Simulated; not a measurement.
# ZnCu$_{2}$ under pressure: fit and missing row

ZnCu$_{2}$, P-3m1, a = 2.633 Å, c = 6.349 Å. The structure is a Materials Project entry; whether it is the stable form wasn't checked. The program: PBE, PAW, 420 eV, Γ-centred 18×18×8 mesh on 3 atoms, Gaussian smearing 0.10 eV; no spin polarisation. Cell and atoms are relaxed at each pressure, and no other structure is tried, so the rows at high pressure may lie past a change of phase.

```
V (Å³/atom) P (GPa)
      9.792    60.04
     10.774    29.98
     11.524    14.99
     11.995     7.99
          ?     2.99
     12.707     0.00
     13.051    -2.99
```

Q: Take V0 = 12.707 Å³/atom, fit the third-order Birch–Murnaghan form to the other rows, and predict the missing volume.

A: With the Eulerian strain f = ½[(V0/V)^(2/3) − 1] and y = P/[3f(1 + 2f)^(5/2)], the form is the line y = B0 + 1.5 B0 (B0′ − 4) f. Rows (f, y): 0.09486, 136.7; 0.05815, 130.5; 0.03366, 126.1; 0.01960, 123.4; -0.00883, 118.0. Means f = 0.03949, y = 126.94; Σ(Δf)² = 0.006178, ΣΔfΔy = 1.114; the slope is their ratio. y = 119.8 + 180.3 f GPa, so B0 = 119.8 GPa and B0′ = 4 + 2 × (180.3)/(3 × 119.8) = 5.00. P = 2.99 GPa is met at f = 0.00791 (y = 121.23), so V = V0 (1 + 2f)^(−3/2) = 12.411 Å³/atom. The run gave 12.411 Å³/atom, the same to the digits shown.

The mesh isn't the same in all rows (18×18×8, 21×21×8).

Time and hardware: 7 of the runs behind this (inputs of 3 atoms) took 69 s to 1.9 min of wall time each (median 75 s), on one thread (processor not recorded). Among them: PBE cell relaxation, 1.9 min. The program was a development build.
